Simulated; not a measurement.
Runs of the program on SiOs. The structure is cubic, space group Pm-3m (No. 221). Conventional cell: a = 2.938 Å, b = 2.938 Å, c = 2.938 Å, α = 90.00°, β = 90.00°, γ = 90.00°. Around Os (site symmetry m-3m) lie 8 Si at 2.54 Å. Si (site symmetry m-3m) has 8 Os at 2.54 Å as nearest neighbours. The cell comes from a database or a generator and needn't be the stable form of this composition.

```tsv
level	pressure (GPa)	relaxed volume (Å³/atom)
LDA	0.0	(a)
PBEsol	0.0	(b)
BLYP	0.0	13.55
RPBE	0.0	13.10
revPBE	0.0	13.06
```

Alike in all rows: task relaxation of cell and atoms; potentials or basis all-electron LAPW, scalar-relativistic; no spin polarisation; cell relaxed; k mesh 9 × 9 × 9; smearing fermi-dirac 0.05 eV; basis error allowed 0.001 eV/atom.

Q: Fill in the values left out.

A: (a) 12.44; (b) 12.64.

Runs at the PBE level aren't shown here.

Timing: 5 timed runs behind this (inputs of 2 atoms) took 8.2 to 11 s of wall time each (median 10 s), on one thread of AMD EPYC 9B45 (Zen 5). The hosts were shared, so the times are rough. The program was a development build.
